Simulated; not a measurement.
A calculation with the unnamed code. Plane-wave DFT: an element X is put into a periodic supercell of the crystal below and the atoms relax. X is one of the candidates, and is told by the neutral defect's formation energy over the elements (uncorrected), its moments where the run had spin, and its relaxed neighbours, eight at most.

```
cell
1.0
    -2.0949    2.0949    6.9833
     2.0949   -2.0949    6.9833
     2.0949    2.0949   -6.9833
La Ni Si
2 2 2
Direct
  0.5024 0.5024 0.0000
  0.2524 0.7524 0.5000
  0.6623 0.1623 0.5000
  0.9123 0.9123 0.0000
  0.0816 0.0816 0.0000
  0.8316 0.3316 0.5000
```

| quantity | value |
| --- | --- |
| host atoms in supercell | 24 |
| functional | r2SCAN |
| wave cutoff | 500 eV |
| k mesh | 3, 3, 3 |
| k shift | 0, 0, 0 mesh steps |
| gaussian smearing | 0.05 eV |
| start displacement | 0.03 angstrom |
| electrons started on | no chosen atoms |
| candidate elements | Na, Cl, Mn, In, Hf, Bi |
| found formation energy | 2.39 eV |
| found largest move from host sites | 0.047 angstrom |

```
supercell vector  supercell times a (host cell vectors)  supercell times b (host cell vectors)  supercell times c (host cell vectors)
               A                                      0                                     -1                                      0
               B                                      0                                      2                                      2
               C                                     -2                                      0                                     -2
```

```csv
change element,change kind,change place a (host cell vectors),change place b (host cell vectors),change place c (host cell vectors)
X,on La,-0.4976,-0.4976,0
```

```
found neighbour element  found neighbour distance (angstrom)
                     Ni                                 3.08
                     Ni                                3.103
                     Si                                3.128
                     Si                                3.136
                     Si                                3.182
                     Si                                3.186
                     Ni                                 3.19
                     Ni                                 3.19
```

Which element is X?

Na.

Caveats: a metal with Cr, Mn, Fe, Co or Ni was run without spin, and may be magnetic; one random start near the defect, so other minima are possible; the supercell is small.

Wall time of the runs: r2SCAN single point (24 atoms), 29 s; r2SCAN cell relaxation (6 atoms), 62 s; r2SCAN relaxation (24 atoms), 3.7 min. They ran on 8 threads of Intel Xeon Platinum 8488C (Sapphire Rapids). Launch command: `dft run input.yaml --threads 8 --pin off --max-ram 14336MiB --backend cpu --events-out ev --progress --plain --runs-dir out`. This isn't a like-for-like benchmark. The machines were shared, so the times are rough. The program was a development build.
